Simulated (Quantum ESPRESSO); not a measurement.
A run of Quantum ESPRESSO 7.5:

Contents of pw.in:

```
&CONTROL
  calculation = 'scf'
  prefix = 'pwscf'
  outdir = './tmp'
  pseudo_dir = './pseudo'
  tprnfor = .true.
  disk_io = 'nowf'
/
&SYSTEM
  ibrav = 0
  nat = 2
  ntyp = 2
  ecutwfc = 70
  nbnd = 12
  input_dft = 'pbe0'
  occupations = 'fixed'
  nqx1 = 6
  nqx2 = 6
  nqx3 = 6
  ecutfock = 140
/
&ELECTRONS
  conv_thr = 1d-07
  electron_maxstep = 120
  mixing_beta = 0.5
  adaptive_thr = .true.
/
ATOMIC_SPECIES
Se    78.9710 Se_ONCV_PBE-1.2.upf
Mg    24.3050 Mg_ONCV_PBE-1.2.upf
CELL_PARAMETERS angstrom
   0.0000000000    2.9689276942    2.9689276942
   2.9689276942    0.0000000000    2.9689276942
   2.9689276942    2.9689276942    0.0000000000
ATOMIC_POSITIONS crystal
Se     0.7500000000    0.7500000000    0.7500000000
Mg     0.0000000000    0.0000000000    0.0000000000
K_POINTS automatic
6 6 6 0 0 0
```

Potentials or basis: SG15 PBE 1.2.

Command:

```sh
$ OMP_NUM_THREADS=1 mpirun -n 4 pw.x -nk 4 -in pw.in > pw.out
```

Hardware: 4 MPI ranks on Arm Neoverse V1, on a shared host.

Estimate the wall time of this run.

Wall time 6.5 min on 4 MPI ranks on Arm Neoverse V1, on a shared host, peak memory 4.7 GiB a rank. Counts: scf iterations 8, k pools 4, bands 12, k points 16, g dense 27941.
